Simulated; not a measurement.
**Al9Co2: a trial structure relaxed**

Aim: relax Al9Co2 from this start, structure listed in a database for this formula (P2_1/c, No. 14), and see where it ends.

Program: an electronic-structure code. Level of theory: DFT PBE, scalar-relativistic, plane waves, PAW. These are calculated values, not measurements.

**1. The system as given**

Symmetry: P2_1/c, No. 14, monoclinic system. The conventional cell has a = 6.141 Å, b = 6.229 Å, c = 8.456 Å, α = 90.00°, β = 95.18°, γ = 90.00°. Al (site symmetry -1) is surrounded by 2 Co at 2.36 Å and 8 Al at 2.67 to 2.75 Å. Al (site symmetry 1) has 2 Co at 2.41 to 2.46 Å and 8 Al at 2.68 to 3.05 Å as nearest neighbours. Around Al (site symmetry 1) lie 2 Co at 2.42 to 2.44 Å and 8 Al at 2.67 to 2.99 Å. Around Al (site symmetry 1) lie 2 Co at 2.46 to 2.49 Å and 10 Al at 2.68 to 2.91 Å. Al (site symmetry 1) is surrounded by 2 Co at 2.44 to 2.48 Å and 10 Al at 2.73 to 3.05 Å. Co (site symmetry 1) has 9 Al at 2.36 to 2.49 Å as nearest neighbours.

Structure file:

```cif
data_structure
_symmetry_space_group_name_H-M 'P2_1/c'
_symmetry_Int_Tables_number 14
_cell_length_a 6.1413
_cell_length_b 6.2288
_cell_length_c 8.4557
_cell_angle_alpha 90.000
_cell_angle_beta 95.182
_cell_angle_gamma 90.000
_cell_volume 322.13
loop_
_atom_site_label
_atom_site_type_symbol
_atom_site_symmetry_multiplicity
_atom_site_Wyckoff_symbol
_atom_site_fract_x
_atom_site_fract_y
_atom_site_fract_z
_atom_site_occupancy
Al1 Al 2 d 0.50000 0.00000 0.50000 1
Al2 Al 4 e 0.09327 0.03712 0.23333 1
Al3 Al 4 e 0.41238 0.71130 0.26951 1
Al4 Al 4 e 0.10932 0.80816 0.50289 1
Al5 Al 4 e 0.28495 0.38641 0.45695 1
Co1 Co 4 e 0.23605 0.38258 0.16678 1
```

**2. A first look at the start**

The input, input.yaml:

```yaml
crystal:
  lattice:
    - [6.1412529554, 0.0, 0.0]
    - [0.0, 6.2288009705, 0.0]
    - [-0.7636892302, 0.0, 8.4211795204]
  atoms:
    - { symbol: Al, position: [0.5, 0.0, 0.5] }
    - { symbol: Al, position: [0.5, 0.5, 0.0] }
    - { symbol: Al, position: [0.09326752, 0.03711818, 0.23333013] }
    - { symbol: Al, position: [0.90673248, 0.53711818, 0.26666987] }
    - { symbol: Al, position: [0.90673248, 0.96288182, 0.76666987] }
    - { symbol: Al, position: [0.09326752, 0.46288182, 0.73333013] }
    - { symbol: Al, position: [0.41237503, 0.71129564, 0.26950934] }
    - { symbol: Al, position: [0.58762497, 0.21129564, 0.23049066] }
    - { symbol: Al, position: [0.58762497, 0.28870436, 0.73049066] }
    - { symbol: Al, position: [0.41237503, 0.78870436, 0.76950934] }
    - { symbol: Al, position: [0.10931618, 0.80816181, 0.50289195] }
    - { symbol: Al, position: [0.89068382, 0.30816181, 0.99710805] }
    - { symbol: Al, position: [0.89068382, 0.19183819, 0.49710805] }
    - { symbol: Al, position: [0.10931618, 0.69183819, 0.00289195] }
    - { symbol: Al, position: [0.28495346, 0.38641187, 0.45695272] }
    - { symbol: Al, position: [0.71504654, 0.88641187, 0.04304728] }
    - { symbol: Al, position: [0.71504654, 0.61358813, 0.54304728] }
    - { symbol: Al, position: [0.28495346, 0.11358813, 0.95695272] }
    - { symbol: Co, position: [0.23605173, 0.38257533, 0.16678283], spin: 3.0 }
    - { symbol: Co, position: [0.76394827, 0.88257533, 0.33321717], spin: 3.0 }
    - { symbol: Co, position: [0.76394827, 0.61742467, 0.83321717], spin: 3.0 }
    - { symbol: Co, position: [0.23605173, 0.11742467, 0.66678283], spin: 3.0 }
basis:
  ecutwfc: 420
kpoints:
  mp_grid: { grid: [4, 4, 2] }
hamiltonian:
  xc: pbe
scf:
  occupations: { method: gaussian, width: 0.1 }
  lower_state_search: "off"
output:
  forces: true
  stress: true
  eigenvalues: true
  populations: true
magnetization:
  spin_polarized: true
```

On the command line:

```
$ dft run input.yaml --threads 4 --pin off --max-ram 10240MiB --backend cpu --events-out ev --progress --plain --runs-dir out
```

Log, shortened:

```text
[...]
SCF converged after 15 iterations
Magnetization: 0.0000 μB (61.0000 up, 61.0000 down)
Absolute magnetization: 0.0000 μB (∫|ρ↑−ρ↓|, with the PAW one-centre terms)
Spin contamination: 0.0000 ħ² per cell (⟨S²⟩ above its minimum at these occupations)
[...]
Free energy (F): -30186.773592 eV
[...]
E sigma→0 (E₀):  -30186.764647 eV
Entropy (-TS):   -0.017890 eV (-0.813 meV/atom)
Fermi energy:    9.644458 eV
[...]
--- Forces (eV/Å), atoms counted from 1 ---
  atom   1  Al    -0.00000000    -0.00000000     0.00000000
  atom   2  Al     0.00000000     0.00000000     0.00000000
  atom   3  Al     0.05737914    -0.12277985    -0.05346301
  atom   4  Al    -0.05737914    -0.12277985     0.05346301
  atom   5  Al    -0.05737914     0.12277985     0.05346301
  atom   6  Al     0.05737914     0.12277985    -0.05346301
  atom   7  Al    -0.04676350     0.04598576     0.02728799
  atom   8  Al     0.04676350     0.04598576    -0.02728799
[...]
--- Stress (GPa, compression-positive) ---
        2.981827       0.000000       0.029156
        0.000000       2.964766      -0.000000
        0.029156      -0.000000       4.480491
  P = ⅓ Tr σ = 3.4757 GPa (34.757 kbar)
--- Band table (eV; the first three rows and the last of 36) ---
[...]
--- Löwdin populations: 22 sites ---
  site symbol       q [e]    m [muB]
     0     Al      2.9904    -0.0000
     1     Al      2.9904    -0.0000
     2     Al      2.9761    -0.0000
     3     Al      2.9761    -0.0000
     4     Al      2.9761    -0.0000
     5     Al      2.9761    -0.0000
     6     Al      3.0054    -0.0000
     7     Al      3.0054    -0.0000
     8     Al      3.0054    -0.0000
     9     Al      3.0054    -0.0000
    10     Al      3.0304     0.0000
    11     Al      3.0304     0.0000
    12     Al      3.0304     0.0000
    13     Al      3.0304     0.0000
    14     Al      3.0428    -0.0000
    15     Al      3.0428    -0.0000
    16     Al      3.0428    -0.0000
    17     Al      3.0428    -0.0000
    18     Co     16.6648     0.0000
    19     Co     16.6648     0.0000
    20     Co     16.6648     0.0000
    21     Co     16.6648     0.0000
  spilling = 0.009359 (of n_electrons = 122.000000)
```

Run time: 30 s. Hardware: 4 threads of Arm Neoverse V2, shared host; peak memory 1.5 GiB.

Per atom:

```tsv
atom	Löwdin electrons
Al1	2.99
Al2	2.99
Al3	2.98
Al4	2.98
Al5	2.98
Al6	2.98
Al7	3.01
Al8	3.01
Al9	3.01
Al10	3.01
Al11	3.03
Al12	3.03
Al13	3.03
Al14	3.03
Al15	3.04
Al16	3.04
Al17	3.04
Al18	3.04
Co19	16.66
Co20	16.66
Co21	16.66
Co22	16.66
```

The Löwdin counts miss 1.14 of the 122 electrons, which the atomic orbitals do not span, so they are no charges.

From the probe: pressure 3.5 GPa, largest force 0.15 eV/Å, gap on this mesh none (metal). By this gap the next run takes a mesh of 6×6×6.

**3. Full relaxation**

Edit input.yaml of step 2 so:

```diff
@@ -24,6 +24,6 @@
     - { symbol: Al, position: [0.28495346, 0.11358813, 0.95695272] }
-    - { symbol: Co, position: [0.23605173, 0.38257533, 0.16678283], spin: 3.0 }
-    - { symbol: Co, position: [0.76394827, 0.88257533, 0.33321717], spin: 3.0 }
-    - { symbol: Co, position: [0.76394827, 0.61742467, 0.83321717], spin: 3.0 }
-    - { symbol: Co, position: [0.23605173, 0.11742467, 0.66678283], spin: 3.0 }
+    - { symbol: Co, position: [0.23605173, 0.38257533, 0.16678283] }
+    - { symbol: Co, position: [0.76394827, 0.88257533, 0.33321717] }
+    - { symbol: Co, position: [0.76394827, 0.61742467, 0.83321717] }
+    - { symbol: Co, position: [0.23605173, 0.11742467, 0.66678283] }
 basis:
@@ -31,3 +31,3 @@
 kpoints:
-  mp_grid: { grid: [4, 4, 2] }
+  mp_grid: { grid: [6, 6, 6] }
 hamiltonian:
@@ -36,3 +36,2 @@
   occupations: { method: gaussian, width: 0.1 }
-  lower_state_search: "off"
 output:
@@ -41,4 +40,6 @@
   eigenvalues: true
-  populations: true
-magnetization:
-  spin_polarized: true
+relax:
+  adjacent_minimum: "off"
+  f_tol: 0.01
+  max_steps: 80
+  cell: { stress_tol: 0.05 }
```

On the command line:

```
$ dft run input.yaml --threads 4 --pin off --max-ram 10240MiB --backend cpu --events-out ev --progress --plain --runs-dir out
```

Log:

```text
Warning: RAYON_NUM_THREADS=4 ignored (pool sized by the plan → 4); use --threads N
Engine: dft, aarch64-unknown-linux-gnu
Pseudopotentials: kind: paw
Pseudopotential: Al, paw, valence charge 3, recommended cutoff 420 eV (normal), Al.paw
Pseudopotential: Co, paw, valence charge 17, recommended cutoff 420 eV (normal), Co.paw
Functional definition: PBE
  parameter kappa = 0.804
  parameter beta = 0.06672455060314922
  exchange = pbe_x(kappa = kappa, mu = beta*pi^2/3)
  correlation = pbe_c(beta = beta)
Crystal: 22 atoms, lattice volume = 322.132 Å³
Basis set: ecut = 420 eV, 6299 PW (Γ), exchange–correlation on 90×90×120 points (8 copies of the dense FFT grid, shifted against one another)
Bands: 83, of which v1, the nominal top of the filled ones, is band 61 counted from 1 (60 counted from 0)
Symmetry: 4 space group operations
Space group: P21/c (ITA 14), of the structure as read, at distance tolerance 6.9e-5 Å
k-points: 80 of 216
Non-local potential: Al, projectors of the file, l = 0: 2, l = 1: 2, l = 2: 1
Non-local potential: Co, projectors of the file, l = 0: 3, l = 1: 2, l = 2: 3, l = 3: 1
PAW form: soft (Blöchl's): semilocal exchange-correlation on the pseudo side does not see the compensation charge
PAW one-centre angular grid: Al, 110 points (default); XC on 64 Gauss nodes
PAW one-centre angular grid: Co, 590 points (default); XC on 64 Gauss nodes
Initial density: superposition of atomic densities (neutral atoms: chi_scale 0, normalization atom), corrected by the library's trained network
Initial wavefunctions: pseudopotential atomic-orbital guess
Functional: x = pbe(κ = 0.804, μ = 0.2195149727645171), c = pbe(β = 0.06672455060314922)
SCF iter   1: F=—  HF=-30186.697399 eV  |F-HF|=—  |Δ(HF+E_count)|=         —  Δρ=2.93e-3  dr2=2.35e-2  ethr=1.77e-3  ⟨swp⟩=6.8  Hψ=29180  notcnv=0  defer=128
preconditioner: auto → Kerker (q_TF=auto, 2.321 Å⁻¹)  [metal: Δε(μ)=0.004 eV  Ē_g=6.246 eV  σ=0.100 eV  W_gap=0.02  n_scr=66 (ndim 8)  ℏωp=19.6 eV  f_vac=0.000  D(μ)=6.07/eV (n_scr^D=34)]
SCF iter   2: F=—  HF=-30186.697510 eV  |F-HF|=—  |Δ(HF+E_count)|=   1.11e-4  Δρ=2.03e-3  dr2=1.25e-2  ethr=1.93e-5  ⟨swp⟩=2.0  Hψ=9578  notcnv=0  defer=164
SCF iter   3: F=—  HF=-30186.695749 eV  |F-HF|=—  |Δ(HF+E_count)|=   1.76e-3  Δρ=1.67e-3  dr2=6.25e-3  ethr=1.02e-5  ⟨swp⟩=2.0  Hψ=8349  notcnv=0  defer=164
SCF iter   4: F=—  HF=-30186.695340 eV  |F-HF|=—  |Δ(HF+E_count)|=   4.08e-4  Δρ=7.91e-4  dr2=1.47e-3  ethr=5.12e-6  ⟨swp⟩=1.0  Hψ=5477  notcnv=0  defer=164
SCF iter   5: F=—  HF=-30186.695231 eV  |F-HF|=—  |Δ(HF+E_count)|=   1.10e-4  Δρ=6.18e-5  dr2=1.60e-5  ethr=1.21e-6  ⟨swp⟩=1.9  Hψ=6622  notcnv=0  defer=164
SCF iter   6: F=—  HF=-30186.695167 eV  |F-HF|=—  |Δ(HF+E_count)|=   6.38e-5  Δρ=3.70e-5  dr2=3.01e-6  ethr=1.31e-8  ⟨swp⟩=2.2  Hψ=8658  notcnv=0  defer=164
SCF iter   7: F=—  HF=-30186.695167 eV  |F-HF|=—  |Δ(HF+E_count)|=   1.54e-8  Δρ=2.21e-5  dr2=1.00e-6  ethr=2.47e-9  ⟨swp⟩=1.0  Hψ=5477  notcnv=0  defer=164
SCF iter   8: F=—  HF=-30186.695167 eV  |F-HF|=—  |Δ(HF+E_count)|=   1.14e-7  Δρ=7.02e-6  dr2=1.27e-7  ethr=8.22e-10  ⟨swp⟩=1.6  Hψ=5816  notcnv=0  defer=164
SCF iter   9: F=-30186.695167 eV  HF=-30186.695167 eV  |F-HF|=6.66e-10  |Δ(HF+E_count)|=   1.39e-8  Δρ=5.47e-7  dr2=1.11e-9  ethr=8.20e-11  ⟨swp⟩=10.2  Hψ=27030  notcnv=0
SCF 1 converged in 9 iterations: F = -30186.695167 eV  dr2 = 1.11e-9
relax step   1: F+E_penalty+E_count = -30186.69516688 eV  Δ(F+E_penalty+E_count) = +0.000e0 eV  max|allowed force component| = 9.988e-2 eV/Å  Δτ_max = 0.0000 Å  P = +3.483 GPa  Ω = 322.132 Å³  (9 SCF iters, dr2 threshold 1.00e-7 eV, accepted)
[... from here on, the SCF cycles and remarks between the steps are left out ...]
relax step   2: F+E_penalty+E_count = -30186.79257947 eV  Δ(F+E_penalty+E_count) = -9.741e-2 eV  max|allowed force component| = 8.528e-2 eV/Å  Δτ_max = 0.0114 Å  P = +0.539 GPa  Ω = 330.405 Å³  energy of the carried Pulay correction = -4.013e-3 eV  (6 SCF iters, dr2 threshold 2.20e-6 eV, accepted)
relax step   3: F+E_penalty+E_count = -30186.79843065 eV  Δ(F+E_penalty+E_count) = -5.851e-3 eV  max|allowed force component| = 1.179e-2 eV/Å  Δτ_max = 0.0115 Å  P = +0.038 GPa  Ω = 331.674 Å³  energy of the carried Pulay correction = -4.619e-3 eV  (6 SCF iters, dr2 threshold 8.84e-7 eV, accepted)
relax step   4: F+E_penalty+E_count = -30186.79870005 eV  Δ(F+E_penalty+E_count) = -2.694e-4 eV  max|allowed force component| = 5.283e-3 eV/Å  Δτ_max = 0.0032 Å  P = -0.025 GPa  Ω = 331.818 Å³  energy of the carried Pulay correction = -4.688e-3 eV  (6 SCF iters, dr2 threshold 4.92e-8 eV, accepted)
relax step   5: F+E_penalty+E_count = -30186.79864338 eV  Δ(F+E_penalty+E_count) = +5.667e-5 eV  max|allowed force component| = 1.018e-2 eV/Å  Δτ_max = 0.0062 Å  P = -0.003 GPa  Ω = 331.782 Å³  energy of the carried Pulay correction = -4.671e-3 eV  (6 SCF iters, dr2 threshold 7.69e-9 eV, rejected (line search))
relax step   6: F+E_penalty+E_count = -30186.79880034 eV  Δ(F+E_penalty+E_count) = -1.003e-4 eV  max|allowed force component| = 1.486e-3 eV/Å  Δτ_max = 0.0020 Å  P = -0.006 GPa  Ω = 331.765 Å³  energy of the carried Pulay correction = -4.663e-3 eV  (6 SCF iters, accepted)
relax step   7: F+E_penalty+E_count = -30186.80433245 eV  Δ(F+E_penalty+E_count) = -5.532e-3 eV  max|allowed force component| = 1.407e-3 eV/Å  Δτ_max = 0.0000 Å  P = +0.024 GPa  Ω = 331.765 Å³  stress off target by 2.70e-2 GPa  SCF on the basis re-selected at this cell (its energy is not comparable with the rows above)  (6 SCF iters)
basis re-selected at this cell: Δ(F+E_penalty+E_count) = -5.532e-3 eV, ΔP = +0.030 GPa vs the last step (what re-selecting the basis moved, of the pressure what is left beyond the Pulay correction that the steps carried, after the strain that the cell walked since its last selection, with what the two solves' SCF thresholds leave and, on support functions, any second-order correction that the steps lacked; it is no measure of the basis error at this ecutwfc). This SCF's stress stands 2.70e-2 GPa from its target on what of the cell is left free (relax.cell.stress_tol is 5.00e-2 GPa) and its largest allowed force component is 1.41e-3 eV/Å (relax.f_tol is 1.00e-2 eV/Å): within both
SCF converged after 6 iterations
Free energy (F): -30186.804332 eV
Harris-Foulkes:  -30186.804332 eV  (|F-HF|=7.28e-11)
Internal energy: -30186.773389 eV  (E = F + TS)
E sigma→0 (E₀):  -30186.788861 eV
Entropy (-TS):   -0.030943 eV (-1.407 meV/atom)
Fermi energy:    9.367262 eV
--- Per-component energies (eV) ---
  E_band       = -1330.097438
  E_kinetic    = 2253.109745
  E_local      = -19287.688566  (includes V_loc(G=0)·N_el)
  E_nonlocal   = 1999.260516
  E_hartree    = 8545.285726
  E_xc         = -1360.304305
  E_vxc        = -1354.154400  (∫ρ·V_xc dr)
  E_paw        = -14478.343972  (= ΣΔE_a)
  E_vpaw       = -2031.194919  (= ΣTr[D̂ρ^β])
  E_aug_tail   = 0.000267  (compensation charges beyond the density's cutoff)
  E_ewald      = -7858.092800
  E_smearing   = -0.030943  (= −TS)
  E_closure    = -0.000000  (closes the sum)
  Σ components = -30186.804332   (vs F -30186.804332, Δ=0.00e0)
--- Forces (eV/Å), atoms counted from 1 ---
  atom   1  Al     0.00000000     0.00000000     0.00000000
  atom   2  Al     0.00000000    -0.00000000    -0.00000000
  atom   3  Al     0.00023288     0.00038227    -0.00013463
  atom   4  Al    -0.00023288     0.00038227     0.00013463
  atom   5  Al    -0.00023288    -0.00038227     0.00013463
  atom   6  Al     0.00023288    -0.00038227    -0.00013463
  atom   7  Al     0.00049697    -0.00022004    -0.00088594
  atom   8  Al    -0.00049697    -0.00022004     0.00088594
  atom   9  Al    -0.00049697     0.00022004     0.00088594
  atom  10  Al     0.00049697     0.00022004    -0.00088594
  atom  11  Al    -0.00097090     0.00081908     0.00019341
  atom  12  Al     0.00097090     0.00081908    -0.00019341
  atom  13  Al     0.00097090    -0.00081908    -0.00019341
  atom  14  Al    -0.00097090    -0.00081908     0.00019341
  atom  15  Al    -0.00042641    -0.00140668    -0.00074338
  atom  16  Al     0.00042641    -0.00140668     0.00074338
  atom  17  Al     0.00042641     0.00140668     0.00074338
  atom  18  Al    -0.00042641     0.00140668    -0.00074338
  atom  19  Co     0.00065708    -0.00029626     0.00013275
  atom  20  Co    -0.00065708    -0.00029626    -0.00013275
  atom  21  Co    -0.00065708     0.00029626    -0.00013275
  atom  22  Co     0.00065708     0.00029626     0.00013275
  max |Σ_I F_I| component: 0.00e0 eV/Å
--- Stress (GPa, compression-positive) ---
        0.023481       0.000000       0.002024
        0.000000       0.027002      -0.000000
        0.002024      -0.000000       0.022704
  P = ⅓ Tr σ = 0.0244 GPa (0.244 kbar)
--- Band table (eV; the first three rows and the last of 80) ---
  k-point 0: bands = ["-85.3648", "-85.3648", "-85.3648", "-85.3647", "-48.7009", "-48.7009", "-48.7008", "-48.7008", "-48.6864", "-48.6864", "-48.6864", "-48.6864", "-48.6179", "-48.6179", "-48.6178", "-48.6177", "-1.4602", "0.3952", "0.7330", "2.1209", "2.2213", "2.3018", "2.4492", "3.5407", "3.8006", "3.8647", "3.8878", "4.1906", "4.2633", "4.7274", "4.8092", "5.2345", "5.4382", "5.5279", "5.7640", "5.8176", "6.3476", "6.3583", "6.4970", "6.5000", "6.7702", "7.0110", "7.0540", "7.1400", "7.2538", "7.3281", "7.3310", "7.3934", "7.4544", "7.5362", "7.6426", "7.7306", "7.8452", "8.0603", "8.1066", "8.3139", "8.3524", "8.5591", "8.6291", "8.7195", "8.8961", "8.9363", "9.3873", "9.4711", "10.0993", "10.2165", "10.3832", "10.6536", "11.1396", "11.1972", "11.4758", "11.6969", "12.5831", "12.9804", "12.9976", "13.4089", "13.4693", "13.4960", "13.7656", "14.1913", "14.5338", "14.6051", "14.7078"]
[... 3 lines left out ...]
--- Relaxed structure (6 steps of the walk, 5 accepted, 1 SCFs on fresh bases) ---
  F+E_penalty+E_count = -30186.80433245 eV   max|allowed force component| = 1.407e-3 eV/Å   (the final SCF, on the basis selected at the relaxed cell)
  cell:  # Å, volume = 331.7653 Å³
    - [6.196359564421914, -1.1573216525475896e-18, 0.010424226726322183]
    - [-1.1738201121043976e-18, 6.284077744209287, -1.4275120658915603e-17]
    - [-0.7562477583810205, -1.9155680287648504e-17, 8.518985766059355]
  atoms:
    - { symbol: Al, position: [0.5, 1.2659108464581853e-20, 0.49999999999999994] }
    - { symbol: Al, position: [0.49999999999999994, 0.5, 1.0842021724855044e-19] }
    - { symbol: Al, position: [0.0945359950020781, 0.03349323215380885, 0.23215777753357214] }
    - { symbol: Al, position: [0.9054640049979216, 0.533493232153809, 0.26784222246642786] }
    - { symbol: Al, position: [0.9054640049979217, 0.9665067678461912, 0.7678422224664277] }
    - { symbol: Al, position: [0.09453599500207811, 0.4665067678461911, 0.7321577775335723] }
    - { symbol: Al, position: [0.41241148440441905, 0.7100495008630295, 0.2705335215139632] }
    - { symbol: Al, position: [0.5875885155955808, 0.21004950086302965, 0.22946647848603668] }
    - { symbol: Al, position: [0.5875885155955808, 0.28995049913697035, 0.7294664784860365] }
    - { symbol: Al, position: [0.41241148440441916, 0.7899504991369705, 0.7705335215139635] }
    - { symbol: Al, position: [0.10942531610489582, 0.8081274867565843, 0.5029646805428704] }
    - { symbol: Al, position: [0.890574683895104, 0.3081274867565843, 0.9970353194571292] }
    - { symbol: Al, position: [0.8905746838951041, 0.1918725132434157, 0.4970353194571296] }
    - { symbol: Al, position: [0.10942531610489588, 0.6918725132434158, 0.0029646805428705457] }
    - { symbol: Al, position: [0.28496319549752946, 0.3859313355572751, 0.45616587717304286] }
    - { symbol: Al, position: [0.7150368045024704, 0.8859313355572749, 0.04383412282695713] }
    - { symbol: Al, position: [0.7150368045024704, 0.614068664442725, 0.543834122826957] }
    - { symbol: Al, position: [0.2849631954975294, 0.11406866444272505, 0.9561658771730428] }
    - { symbol: Co, position: [0.23619045952394824, 0.3814501857132043, 0.166564799254391] }
    - { symbol: Co, position: [0.7638095404760517, 0.8814501857132043, 0.333435200745609] }
    - { symbol: Co, position: [0.7638095404760517, 0.6185498142867958, 0.8334352007456088] }
    - { symbol: Co, position: [0.23619045952394824, 0.11854981428679569, 0.666564799254391] }
```

Wall time 4.1 min (4 threads of Arm Neoverse V2, shared host); peak memory 2 GiB.

Step by step:

```csv
step,energy from step 1 (eV/cell),largest force component (eV/Å),pressure (GPa),volume (Å³)
1,0.0000,0.0999,3.48,322.13
2,-0.0974,0.0853,0.54,330.40
3,-0.1033,0.0118,0.04,331.67
4,-0.1035,0.0053,-0.02,331.82
5,-0.1035,0.0102,0.00,331.78
6,-0.1036,0.0015,-0.01,331.77
7,-0.1092,0.0014,0.02,331.77
```

Step 1 is the start. Step 7 repeats the geometry before it on a plane-wave basis chosen anew for that cell, so its energy need not be comparable with the rows above. Step 5 was tried and not accepted.

|  | before | after | change |
| --- | --- | --- | --- |
| a (Å) | 6.141 | 6.196 | +0.9 % |
| b (Å) | 6.229 | 6.284 | +0.9 % |
| c (Å) | 8.456 | 8.552 | +1.1 % |
| β (°) | 95.18 | 94.98 | -0.2 % |
| volume (Å³/atom) | 14.64 | 15.08 | +3.0 % |
| shortest distance (Å) | 2.359 | 2.379 | +0.9 % |
| space group (0.01 Å) | P2_1/c | P2_1/c | same |

Forces and stress were held to the start's 4 operations: a distortion of lower symmetry was not tested.

**4. Results**

Formation energies count from the elements, computed with the same settings in runs not shown here.

```
                          quantity                                                                      value
                              cell  a = 6.196 Å, b = 6.284 Å, c = 8.552 Å, α = 90.00°, β = 94.98°, γ = 90.00°
                       space group                                                            P2_1/c (No. 14)
                            volume                                                              15.08 Å³/atom
                   gap on the mesh                                                               none (metal)
formation energy from the elements                                                             -0.323 eV/atom
```

What this shows: The space group stayed P2_1/c, and from the first guess the volume went from 14.64 to 15.08 Å³/atom. With -0.32 eV/atom it lies under the elements, which doesn't yet make it stable against other compounds of them. A spin-polarised run here lost its starting moments, which speaks against magnetism, though one start doesn't rule it out.
